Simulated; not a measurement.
The system is Ta2O5.

```
CELL_PARAMETERS angstrom
3.84141 0.00000 0.00000
0.00000 3.86272 0.00000
-1.81894 0.00000 6.52896
ATOMIC_POSITIONS crystal
Ta 0.35047 0.00000 0.20869
Ta 0.64953 0.00000 0.79131
O 0.50000 0.00000 0.50000
O 0.81024 0.00000 0.12938
O 0.18976 0.00000 0.87062
O 0.33788 0.50000 0.20167
O 0.66212 0.50000 0.79833
```

The cell comes from a database or a generator and needn't be the stable form of this composition.

Base run:

```yaml
Program: an electronic-structure code
Functional: RPBE
Potentials_or_basis: built-in PAW
Cutoff: "420 eV (not typed: the program's choice for these potentials)"
k_mesh: 7 × 7 × 4
Occupations: fermi-dirac, width 0.05 eV
Spin: no spin polarisation
```

Its results: band gap on the k mesh 2.38 eV, indirect (least direct gap 2.96 eV); pressure 7.8 GPa; largest force 0.120 eV/Å.

The run is repeated on the same cell with these changes: functional from RPBE to BLYP. What comes out?

Band gap on the k mesh 2.37 eV, indirect (least direct gap 2.95 eV); pressure 8.9 GPa; largest force 0.124 eV/Å.

Caveats: the k mesh misses the band edges, so the gap on the mesh is wider than the one along the path; spin-orbit coupling is left out, which moves the levels of the heavy elements; the PAW data sets come from PBE, with cores solved anew for the run's functional, which leaves a small shift of forces and pressure.

Wall-clock times with 7 atoms in the input: RPBE band structure, 8.1 s on 4 threads of Arm Neoverse V2; BLYP band structure, 12 s on 4 threads of Arm Neoverse N1. Launch command: `dft run input.yaml --threads 4 --pin off --max-ram 11264MiB --backend cpu --events-out ev --progress --plain --runs-dir out`. The times give a sense of scale, and aren't a controlled comparison. The hosts were shared, and the program was a development build.
